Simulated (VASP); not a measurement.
Wanted: the native input for a VASP 6.6.1 run.

```
Task                   : single point
Functional             : LDA
Potentials or basis    : VASP PAW LDA potentials, release 64 (P, W_sv)
Cutoff                 : 520 eV
k mesh                 : 8 × 8 × 4
Occupations            : gaussian, width 0.1 eV
Spin                   : no spin polarisation
Dipole correction      : no
Further INCAR settings : ALGO = Fast; EDIFF = 1e-06; NBANDS = 33
```

The structure of P2W lies in POSCAR:

```
P2W
1.0
    1.5824500000     -5.5799500000      0.0000000000
    1.5824500000      5.5799500000      0.0000000000
    0.0000000000      0.0000000000      4.9732000000
P W
4 2
Direct
    0.5701000000      0.4299000000      0.1167000000
    0.4299000000      0.5701000000      0.6167000000
    0.7020000000      0.2980000000      0.8003000000
    0.2980000000      0.7020000000      0.3003000000
    0.9068600000      0.0931400000      0.0000000000
    0.0931400000      0.9068600000      0.5000000000
```

These files were run (other wordings do the same):

INCAR

```
SYSTEM = P2W
ALGO = Fast ; EDIFF = 1E-6
ENCUT = 520 ; GGA = CA
ISIF = 2 ; ISMEAR = 0
LASPH = .True. ; LCHARG = .False.
LREAL = .False. ; LWAVE = .False.
NBANDS = 33 ; NELM = 60
PREC = Accurate ; SIGMA = 0.1
```

KPOINTS

```
k-points
0
Gamma
  8 8 4
  0 0 0
```

Potentials or basis: VASP PAW LDA potentials, release 64 (P, W_sv).

Run with:

```console
$ cat potpaw_LDA.64/P/POTCAR potpaw_LDA.64/W_sv/POTCAR > POTCAR
$ mpirun -np 1 vasp_std > vasp.out
```

It gave:

The pressure is -4.8 GPa. The largest force is 0.180 eV/Å. The band gap on the k mesh is none (metal or under the smearing width).

Run time: 4.5 min on 1 thread of Intel(R) Xeon(R) Platinum 8375C CPU @ 2.90GHz (Ice Lake) (shared host), peak memory 0.32 GiB.
